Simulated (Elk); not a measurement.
Sr: computed DOS

```
CELL_PARAMETERS angstrom
4.30120 0.00000 0.00000
-2.15060 3.72495 0.00000
0.00000 0.00000 7.04456
ATOMIC_POSITIONS crystal
Sr 0.33333 0.66667 0.25000
Sr 0.66667 0.33333 0.75000
```

The cell is the one relaxed in the Materials Project (mp-139), not relaxed further here; entries there can be hypothetical.

These are results of DFT, PBE, all-electron APW+lo, Dirac cores, scalar-relativistic bands (Elk 11.2.3 with local patches), not measurements.

Settings: a Γ-centred 8×8×4 k mesh, Fermi–Dirac smearing of 0.0272 eV, R·Kmax = 8 on the mean sphere radius, lmax = 10, no spin polarisation; local orbitals for empty d or f shells were added to the species files; no run of a second program bears this one out, and levels, gaps and moments can depend on Elk's basis and start.

(1) Which of the resolved shells contributes most within 0.3 eV of the Fermi level?

(2) Tabulate the density of states.

Answers

(1) Sr d, with 16 % of all states there; Sr p follows with 4 %.

(2) States per eV and cell, averaged over 0.4 eV, from -3.6 to 3.9 eV, with energies (bin centres) from the Fermi level; empty bins are left out. The partial columns, the largest 3 alone, are parts inside the muffin-tin spheres by angular momentum, or the part between the spheres (interstitial), summed over atoms of an element.
```tsv
E (eV)	total	interstitial	Sr d	Sr p
-3.5	0.12	0.11	0.00	0.00
-3.1	0.36	0.32	0.00	0.00
-2.7	0.56	0.49	0.00	0.01
-2.3	0.74	0.65	0.01	0.02
-2.0	0.95	0.83	0.02	0.03
-1.6	1.30	1.12	0.05	0.04
-1.2	1.76	1.49	0.11	0.05
-0.8	1.86	1.55	0.17	0.05
-0.4	1.94	1.60	0.22	0.06
0.0	2.83	2.25	0.44	0.11
0.4	4.70	3.66	0.85	0.18
0.7	2.48	1.83	0.57	0.06
1.1	3.51	2.47	0.94	0.08
1.5	4.75	3.22	1.40	0.09
1.9	3.47	2.21	1.19	0.05
2.3	3.32	1.94	1.33	0.02
2.7	3.03	1.69	1.30	0.02
3.1	2.59	1.39	1.16	0.02
3.4	3.35	1.75	1.51	0.03
3.8	4.41	2.20	2.09	0.05
```

Cost: the Elk run behind this (2 atoms in its input) took 2.3 min on one thread of Arm Neoverse V1. Command: `OMP_NUM_THREADS=1 elk`. The host was shared with other jobs.
